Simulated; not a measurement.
# SrPb3 (Pm-3m): equation of state

How stiff is SrPb3 in PBE, and what volume does it want? The cell is scaled to several volumes.

All numbers are computed with an electronic-structure code; they aren't measurements. Logs are shortened: lines on timing, memory, paths and dates and some standing lists are left out, and cuts for length are marked.

**1. Starting point**

It takes space group Pm-3m (No. 221, cubic). The conventional cell has a = 5.005 Å, b = 5.005 Å, c = 5.005 Å, α = 90.00°, β = 90.00°, γ = 90.00°. Pb (site symmetry 4/mmm) has 8 Pb at 3.54 Å and 4 Sr at 3.54 Å as nearest neighbours. Sr (site symmetry m-3m) is surrounded by 12 Pb at 3.54 Å.

The cell comes from a database or a generator and needn't be the stable form of this composition.

**2. Single point, PBE, 29.46 Å³/atom (volume scaled by 0.94)**

Contents of input.yaml:

```yaml
crystal:
  lattice:
    - [4.9026543657, 0.0, 0.0]
    - [0.0, 4.9026543657, 0.0]
    - [0.0, 0.0, 4.9026543657]
  atoms:
    - { symbol: Pb, position: [0.5, 0.5, 0.0] }
    - { symbol: Pb, position: [0.5, 0.0, 0.5] }
    - { symbol: Pb, position: [0.0, 0.5, 0.5] }
    - { symbol: Sr, position: [0.0, 0.0, 0.0] }
hamiltonian:
  xc: pbe
  pseudopotentials: { kind: paw }
kpoints:
  mp_grid: { grid: [6, 6, 6] }
scf:
  occupations: { method: fermi_dirac, width: 0.05 }
output:
  forces: true
  stress: true
  eigenvalues: true
```

Potentials or basis: built-in PAW.

On the command line:

```console
$ dft run input.yaml --threads 2 --pin off --max-ram 5120MiB --backend cpu --events-out ev --progress --plain --runs-dir out
```

Log:

```text
Warning: RAYON_NUM_THREADS=2 ignored (pool sized by the plan → 2); use --threads N
Engine: dft, aarch64-unknown-linux-gnu
Pseudopotentials: kind: paw
Pseudopotential: Pb, paw, valence charge 14, recommended cutoff 420 eV (normal), Pb.paw
Pseudopotential: Sr, paw, valence charge 10, recommended cutoff 420 eV (normal), Sr.paw
Functional definition: PBE
  parameter kappa = 0.804
  parameter beta = 0.06672455060314922
  exchange = pbe_x(kappa = kappa, mu = beta*pi^2/3)
  correlation = pbe_c(beta = beta)
Crystal: 4 atoms, lattice volume = 117.840 Å³
Basis set: ecut = 420 eV, 2325 PW (Γ), exchange–correlation on 72×72×72 points (8 copies of the dense FFT grid, shifted against one another)
Bands: 32, of which v1, the nominal top of the filled ones, is band 26 counted from 1 (25 counted from 0)
Symmetry: 48 space group operations
Space group: Pm-3m (ITA 221), of the structure as read, at distance tolerance 4.9e-5 Å
k-points: 20 of 216
Non-local potential: Pb, projectors of the file, l = 0: 2, l = 1: 2, l = 2: 2, l = 3: 2
Non-local potential: Sr, projectors of the file, l = 0: 3, l = 1: 2, l = 2: 2
PAW form: soft (Blöchl's): semilocal exchange-correlation on the pseudo side does not see the compensation charge
PAW one-centre angular grid: Pb, 590 points (default); XC on 64 Gauss nodes
PAW one-centre angular grid: Sr, 110 points (default); XC on 64 Gauss nodes
Initial density: superposition of atomic densities (neutral atoms: chi_scale 0, normalization atom), corrected by the library's trained network
Initial wavefunctions: pseudopotential atomic-orbital guess
Functional: x = pbe(κ = 0.804, μ = 0.2195149727645171), c = pbe(β = 0.06672455060314922)
SCF iter   1: F=—  HF=-39264.762743 eV  |F-HF|=—  |Δ(HF+E_count)|=         —  Δρ=1.35e-3  dr2=6.89e-3  ethr=1.77e-3  ⟨swp⟩=10.8  Hψ=3883  notcnv=0
preconditioner: auto → Resta (q_TF=auto, 2.381 Å⁻¹)  ε∞=3.2  [insulator: Δε(μ)=0.216 eV  Ē_g=16.127 eV  σ=0.050 eV  W_gap=0.79  n_scr=26 (ndim 8)  ℏωp=24.2 eV  f_vac=0.000  D(μ)=0.61/eV (n_scr^D=0)  ε∞_Penn≈3.2]
SCF iter   2: F=—  HF=-39264.762661 eV  |F-HF|=—  |Δ(HF+E_count)|=   8.21e-5  Δρ=6.30e-4  dr2=7.95e-4  ethr=1.33e-5  ⟨swp⟩=2.3  Hψ=1236  notcnv=0  defer=4
SCF iter   3: F=—  HF=-39264.762605 eV  |F-HF|=—  |Δ(HF+E_count)|=   5.58e-5  Δρ=2.25e-4  dr2=9.38e-5  ethr=1.53e-6  ⟨swp⟩=2.0  Hψ=767  notcnv=0  defer=4
SCF iter   4: F=—  HF=-39264.762630 eV  |F-HF|=—  |Δ(HF+E_count)|=   2.48e-5  Δρ=3.74e-5  dr2=2.39e-6  ethr=1.80e-7  ⟨swp⟩=2.1  Hψ=960  notcnv=0  defer=4
SCF iter   5: F=—  HF=-39264.762630 eV  |F-HF|=—  |Δ(HF+E_count)|=   2.43e-7  Δρ=1.14e-5  dr2=3.04e-7  ethr=4.60e-9  ⟨swp⟩=2.9  Hψ=1147  notcnv=0  defer=4
SCF iter   6: F=-39264.762630 eV  HF=-39264.762630 eV  |F-HF|=4.73e-10  |Δ(HF+E_count)|=   5.03e-8  Δρ=2.01e-6  dr2=3.96e-9  ethr=1.92e-10  ⟨swp⟩=9.3  Hψ=3110  notcnv=0
SCF 1 converged in 6 iterations: F = -39264.762630 eV  dr2 = 3.96e-9
SCF converged after 6 iterations
Free energy (F): -39264.762630 eV
Harris-Foulkes:  -39264.762630 eV  (|F-HF|=4.73e-10)
Internal energy: -39264.756289 eV  (E = F + TS)
E sigma→0 (E₀):  -39264.759460 eV
Entropy (-TS):   -0.006341 eV (-1.585 meV/atom)
Fermi energy:    11.019596 eV
--- Per-component energies (eV) ---
  E_band       = -169.791305
  E_kinetic    = 1118.550107
  E_local      = -3654.854701  (includes V_loc(G=0)·N_el)
  E_nonlocal   = 1250.278004
  E_hartree    = 1364.684936
  E_xc         = -836.768774
  E_vxc        = -561.515887  (∫ρ·V_xc dr)
  E_paw        = -33915.317007  (= ΣΔE_a)
  E_vpaw       = -1051.621224  (= ΣTr[D̂ρ^β])
  E_aug_tail   = 0.000140  (compensation charges beyond the density's cutoff)
  E_ewald      = -4591.328994
  E_smearing   = -0.006341  (= −TS)
  E_closure    = 0.000000  (closes the sum)
  Σ components = -39264.762630   (vs F -39264.762630, Δ=0.00e0)
--- Forces (eV/Å), atoms counted from 1 ---
  atom   1  Pb     0.00000000     0.00000000     0.00000000
  atom   2  Pb    -0.00000000    -0.00000000     0.00000000
  atom   3  Pb     0.00000000    -0.00000000     0.00000000
  atom   4  Sr    -0.00000000    -0.00000000    -0.00000000
  max |Σ_I F_I| component: 3.90e-29 eV/Å
--- Stress (GPa, compression-positive) ---
        3.826683       0.000000       0.000000
        0.000000       3.826683       0.000000
        0.000000       0.000000       3.826683
  P = ⅓ Tr σ = 3.8267 GPa (38.267 kbar)
--- Band table (eV; the first three rows and the last of 20) ---
  k-point 0: bands = ["-24.3665", "-6.4598", "-6.4598", "-6.4598", "-5.9810", "-5.9810", "-5.9810", "-5.9609", "-5.8311", "-5.8311", "-5.7399", "-5.7399", "-5.7399", "-5.6710", "-5.6710", "-5.5581", "-5.5300", "-5.5300", "-5.5300", "-0.0235", "4.3796", "4.3796", "8.6866", "8.6866", "8.6866", "13.1237", "13.1237", "13.1237", "13.4944", "13.8890", "13.8890", "14.3117"]
  k-point 1: bands = ["-24.3662", "-6.4970", "-6.4844", "-6.4844", "-5.9763", "-5.9472", "-5.9472", "-5.9311", "-5.8209", "-5.8138", "-5.7447", "-5.7184", "-5.7184", "-5.6820", "-5.6706", "-5.5725", "-5.5606", "-5.5606", "-5.5300", "0.1615", "3.8572", "4.4335", "8.7946", "8.7946", "9.1368", "11.7434", "12.4083", "12.4083", "13.8444", "14.1567", "14.3370", "15.0711"]
  k-point 2: bands = ["-24.3657", "-6.5637", "-6.5277", "-6.5277", "-5.9661", "-5.8658", "-5.8627", "-5.8627", "-5.8008", "-5.7702", "-5.7550", "-5.7168", "-5.6776", "-5.6776", "-5.6705", "-5.6422", "-5.6422", "-5.6097", "-5.5300", "0.6806", "2.8172", "4.5508", "9.0383", "9.0383", "10.0726", "10.5946", "11.6896", "11.6896", "13.0652", "14.3905", "14.7205", "14.7205"]
  k-point 19: bands = ["-24.3639", "-6.4923", "-6.4923", "-6.4923", "-5.8849", "-5.8849", "-5.8849", "-5.8769", "-5.8474", "-5.8474", "-5.8474", "-5.7064", "-5.7064", "-5.7064", "-5.7029", "-5.7029", "-5.5580", "-5.5580", "-5.5580", "2.8659", "2.8659", "2.8659", "6.8152", "8.2562", "8.2562", "8.2562", "13.2695", "15.5457", "15.5457", "15.8237", "15.8237", "15.8237"]
```

Run time: 1.9 s. Hardware: 2 threads of Arm Neoverse V2, shared host; peak memory 0.39 GiB.

What came out:

| Property | Result |
| --- | --- |
| Free energy | -39264.7626 eV |
| Pressure | 3.8 GPa |
| Band gap on the k mesh | none (metal or under the smearing width) |

**3. Single point, PBE, 30.09 Å³/atom (volume scaled by 0.96)**

input.yaml: that of step 2 with these lines changed.

```diff
@@ -2,5 +2,5 @@
   lattice:
-    - [4.9026543657, 0.0, 0.0]
-    - [0.0, 4.9026543657, 0.0]
-    - [0.0, 0.0, 4.9026543657]
+    - [4.9371812383, 0.0, 0.0]
+    - [0.0, 4.9371812383, 0.0]
+    - [0.0, 0.0, 4.9371812383]
   atoms:
```

Potentials or basis: built-in PAW.

On the command line:

```console
$ dft run input.yaml --threads 2 --pin off --max-ram 5120MiB --backend cpu --events-out ev --progress --plain --runs-dir out
```

Log:

```text
Warning: RAYON_NUM_THREADS=2 ignored (pool sized by the plan → 2); use --threads N
[... 9 set-up lines as earlier in the session ...]
Crystal: 4 atoms, lattice volume = 120.348 Å³
Basis set: ecut = 420 eV, 2373 PW (Γ), exchange–correlation on 72×72×72 points (8 copies of the dense FFT grid, shifted against one another)
Bands: 32, of which v1, the nominal top of the filled ones, is band 26 counted from 1 (25 counted from 0)
[... 2 set-up lines as earlier in the session ...]
k-points: 20 of 216
[... 8 set-up lines as earlier in the session ...]
SCF iter   1: F=—  HF=-39264.813905 eV  |F-HF|=—  |Δ(HF+E_count)|=         —  Δρ=1.25e-3  dr2=5.90e-3  ethr=1.77e-3  ⟨swp⟩=10.6  Hψ=3848  notcnv=0  defer=1
preconditioner: auto → Resta (q_TF=auto, 2.372 Å⁻¹)  ε∞=3.2  [insulator: Δε(μ)=0.199 eV  Ē_g=16.072 eV  σ=0.050 eV  W_gap=0.75  n_scr=26 (ndim 8)  ℏωp=23.9 eV  f_vac=0.000  D(μ)=0.69/eV (n_scr^D=0)  ε∞_Penn≈3.2]
SCF iter   2: F=—  HF=-39264.814036 eV  |F-HF|=—  |Δ(HF+E_count)|=   1.31e-4  Δρ=5.90e-4  dr2=6.77e-4  ethr=1.13e-5  ⟨swp⟩=2.2  Hψ=1303  notcnv=0  defer=2
SCF iter   3: F=—  HF=-39264.814030 eV  |F-HF|=—  |Δ(HF+E_count)|=   6.56e-6  Δρ=2.15e-4  dr2=8.56e-5  ethr=1.30e-6  ⟨swp⟩=2.0  Hψ=731  notcnv=0  defer=2
SCF iter   4: F=—  HF=-39264.814052 eV  |F-HF|=—  |Δ(HF+E_count)|=   2.23e-5  Δρ=3.42e-5  dr2=2.08e-6  ethr=1.65e-7  ⟨swp⟩=2.0  Hψ=958  notcnv=0  defer=2
SCF iter   5: F=—  HF=-39264.814052 eV  |F-HF|=—  |Δ(HF+E_count)|=   2.83e-7  Δρ=1.05e-5  dr2=2.49e-7  ethr=3.99e-9  ⟨swp⟩=3.0  Hψ=1173  notcnv=0  defer=2
SCF iter   6: F=-39264.814052 eV  HF=-39264.814052 eV  |F-HF|=4.37e-11  |Δ(HF+E_count)|=   3.29e-8  Δρ=1.73e-6  dr2=2.83e-9  ethr=1.92e-10  ⟨swp⟩=9.2  Hψ=3050  notcnv=0
SCF 1 converged in 6 iterations: F = -39264.814052 eV  dr2 = 2.83e-9
SCF converged after 6 iterations
Free energy (F): -39264.814052 eV
Harris-Foulkes:  -39264.814052 eV  (|F-HF|=4.37e-11)
Internal energy: -39264.807228 eV  (E = F + TS)
E sigma→0 (E₀):  -39264.810640 eV
Entropy (-TS):   -0.006824 eV (-1.706 meV/atom)
Fermi energy:    10.729522 eV
--- Per-component energies (eV) ---
  E_band       = -184.643779
  E_kinetic    = 1117.176584
  E_local      = -3703.313712  (includes V_loc(G=0)·N_el)
  E_nonlocal   = 1250.234722
  E_hartree    = 1381.675980
  E_xc         = -836.204158
  E_vxc        = -560.737484  (∫ρ·V_xc dr)
  E_paw        = -33915.156041  (= ΣΔE_a)
  E_vpaw       = -1051.358358  (= ΣTr[D̂ρ^β])
  E_aug_tail   = 0.000144  (compensation charges beyond the density's cutoff)
  E_ewald      = -4559.220748
  E_smearing   = -0.006824  (= −TS)
  E_closure    = 0.000000  (closes the sum)
  Σ components = -39264.814052   (vs F -39264.814052, Δ=0.00e0)
--- Forces (eV/Å), atoms counted from 1 ---
  atom   1  Pb     0.00000000     0.00000000    -0.00000000
  atom   2  Pb     0.00000000    -0.00000000    -0.00000000
  atom   3  Pb     0.00000000     0.00000000     0.00000000
  atom   4  Sr    -0.00000000     0.00000000     0.00000000
  max |Σ_I F_I| component: 5.57e-29 eV/Å
--- Stress (GPa, compression-positive) ---
        2.763256       0.000000       0.000000
       -0.000000       2.763256       0.000000
        0.000000       0.000000       2.763256
  P = ⅓ Tr σ = 2.7633 GPa (27.633 kbar)
--- Band table (eV; the first three rows and the last of 20) ---
  k-point 0: bands = ["-24.7066", "-6.7894", "-6.7894", "-6.7894", "-6.2519", "-6.2519", "-6.2519", "-6.2328", "-6.1088", "-6.1088", "-6.0254", "-6.0254", "-6.0254", "-5.9623", "-5.9623", "-5.8538", "-5.8286", "-5.8286", "-5.8286", "-0.2009", "4.0592", "4.0592", "8.4402", "8.4402", "8.4402", "12.7965", "12.7965", "12.7965", "13.1448", "13.5538", "13.5538", "13.9938"]
  k-point 1: bands = ["-24.7063", "-6.8211", "-6.8096", "-6.8096", "-6.2475", "-6.2210", "-6.2210", "-6.2061", "-6.1003", "-6.0927", "-6.0298", "-6.0073", "-6.0073", "-5.9730", "-5.9620", "-5.8672", "-5.8573", "-5.8573", "-5.8286", "-0.0216", "3.5628", "4.1102", "8.5476", "8.5476", "8.8637", "11.4488", "12.0991", "12.0991", "13.4970", "13.8024", "14.0202", "14.6954"]
  k-point 2: bands = ["-24.7058", "-6.8791", "-6.8461", "-6.8461", "-6.2380", "-6.1459", "-6.1422", "-6.1422", "-6.0834", "-6.0520", "-6.0393", "-6.0060", "-5.9729", "-5.9729", "-5.9618", "-5.9338", "-5.9338", "-5.9021", "-5.8286", "0.4817", "2.5628", "4.2208", "8.7921", "8.7921", "9.7559", "10.3277", "11.3841", "11.3841", "12.7131", "14.0760", "14.3664", "14.3664"]
  k-point 19: bands = ["-24.7042", "-6.8189", "-6.8189", "-6.8189", "-6.1609", "-6.1609", "-6.1609", "-6.1535", "-6.1262", "-6.1262", "-6.1262", "-5.9944", "-5.9944", "-5.9944", "-5.9907", "-5.9907", "-5.8543", "-5.8543", "-5.8543", "2.5970", "2.5970", "2.5970", "6.6227", "8.0055", "8.0055", "8.0055", "12.9007", "15.2071", "15.2071", "15.4479", "15.4479", "15.4479"]
```

Run time: 1.9 s. Hardware: 2 threads of Arm Neoverse V2, shared host; peak memory 0.39 GiB.

What came out:

| Property | Result |
| --- | --- |
| Free energy | -39264.8141 eV |
| Pressure | 2.8 GPa |
| Band gap on the k mesh | none (metal or under the smearing width) |

**4. Single point, PBE, 30.71 Å³/atom (volume scaled by 0.98)**

input.yaml: that of step 3 with these lines changed.

```diff
@@ -2,5 +2,5 @@
   lattice:
-    - [4.9371812383, 0.0, 0.0]
-    - [0.0, 4.9371812383, 0.0]
-    - [0.0, 0.0, 4.9371812383]
+    - [4.97123184, 0.0, 0.0]
+    - [0.0, 4.97123184, 0.0]
+    - [0.0, 0.0, 4.97123184]
   atoms:
```

On the command line:

```console
$ dft run input.yaml --threads 2 --pin off --max-ram 5120MiB --backend cpu --events-out ev --progress --plain --runs-dir out
```

Wall time 2 s (2 threads of Arm Neoverse V2, shared host); peak memory 0.4 GiB.

It converged, with:

```
Free energy            : -39264.8497 eV
Pressure               : 1.8 GPa
Band gap on the k mesh : none (metal or under the smearing width)
```

**5. Single point, PBE, 31.34 Å³/atom**

input.yaml: that of step 4 with these lines changed.

```diff
@@ -2,5 +2,5 @@
   lattice:
-    - [4.97123184, 0.0, 0.0]
-    - [0.0, 4.97123184, 0.0]
-    - [0.0, 0.0, 4.97123184]
+    - [5.0048222633, 0.0, 0.0]
+    - [0.0, 5.0048222633, 0.0]
+    - [0.0, 0.0, 5.0048222633]
   atoms:
@@ -21 +21,5 @@
   eigenvalues: true
+  write_density: true
+  write_potential: true
+  elf: true
+  volumetric_format: npy
```

On the command line:

```console
$ dft run input.yaml --threads 2 --pin off --max-ram 5120MiB --backend cpu --events-out ev --progress --plain --runs-dir out
```

It took 2.6 s on 2 threads of Arm Neoverse V2, shared host; peak memory 0.4 GiB.

Results (log left out):

```
Free energy            : -39264.8712 eV
Pressure               : 1.0 GPa
Band gap on the k mesh : none (metal or under the smearing width)
```

**6. Single point, PBE, 31.97 Å³/atom (volume scaled by 1.02)**

input.yaml: that of step 5 with these lines changed.

```diff
@@ -2,5 +2,5 @@
   lattice:
-    - [5.0048222633, 0.0, 0.0]
-    - [0.0, 5.0048222633, 0.0]
-    - [0.0, 0.0, 5.0048222633]
+    - [5.0379677475, 0.0, 0.0]
+    - [0.0, 5.0379677475, 0.0]
+    - [0.0, 0.0, 5.0379677475]
   atoms:
@@ -21,5 +21 @@
   eigenvalues: true
-  write_density: true
-  write_potential: true
-  elf: true
-  volumetric_format: npy
```

Potentials or basis: built-in PAW.

On the command line:

```console
$ dft run input.yaml --threads 2 --pin off --max-ram 5120MiB --backend cpu --events-out ev --progress --plain --runs-dir out
```

It took 2.1 s on 2 threads of Arm Neoverse V2, shared host; peak memory 0.39 GiB.

Results (log left out):

* Free energy: -39264.8802 eV
* Pressure: 0.2 GPa
* Band gap on the k mesh: none (metal or under the smearing width)

**7. Single point, PBE, 32.59 Å³/atom (volume scaled by 1.04)**

input.yaml: that of step 6 with these lines changed.

```diff
@@ -2,5 +2,5 @@
   lattice:
-    - [5.0379677475, 0.0, 0.0]
-    - [0.0, 5.0379677475, 0.0]
-    - [0.0, 0.0, 5.0379677475]
+    - [5.0706827405, 0.0, 0.0]
+    - [0.0, 5.0706827405, 0.0]
+    - [0.0, 0.0, 5.0706827405]
   atoms:
```

On the command line:

```console
$ dft run input.yaml --threads 2 --pin off --max-ram 5120MiB --backend cpu --events-out ev --progress --plain --runs-dir out
```

Wall time 2 s (2 threads of Arm Neoverse V2, shared host); peak memory 0.4 GiB.

Results (log left out):

```
Free energy            : -39264.8779 eV
Pressure               : -0.5 GPa
Band gap on the k mesh : none (metal or under the smearing width)
```

**8. Single point, PBE, 33.22 Å³/atom (volume scaled by 1.06)**

input.yaml: that of step 7 with these lines changed.

```diff
@@ -2,5 +2,5 @@
   lattice:
-    - [5.0706827405, 0.0, 0.0]
-    - [0.0, 5.0706827405, 0.0]
-    - [0.0, 0.0, 5.0706827405]
+    - [5.1029809536, 0.0, 0.0]
+    - [0.0, 5.1029809536, 0.0]
+    - [0.0, 0.0, 5.1029809536]
   atoms:
```

On the command line:

```console
$ dft run input.yaml --threads 2 --pin off --max-ram 5120MiB --backend cpu --events-out ev --progress --plain --runs-dir out
```

Run time: 2 s. Hardware: 2 threads of Arm Neoverse V2, shared host; peak memory 0.4 GiB.

It converged, with:

* Free energy: -39264.8656 eV
* Pressure: -1.1 GPa
* Band gap on the k mesh: none (metal or under the smearing width)

**9. Equation of state, PBE**

Potentials or basis: built-in PAW.

No new run: the results of the series are fitted here.

What came out:

| Item | Value |
| --- | --- |
| Equilibrium volume | 32.15 Å³/atom |
| Bulk modulus | 36 GPa |
| Pressure derivative of the bulk modulus | 4.8 |

Energy against volume, from the lowest point:
```tsv
volume (Å³/atom)	energy (meV/atom)
29.460	29.40
30.087	16.54
30.714	7.63
31.341	2.24
31.967	0.00
32.594	0.57
33.221	3.64
```

Spin-orbit coupling is left out, which matters for the levels of Pb.
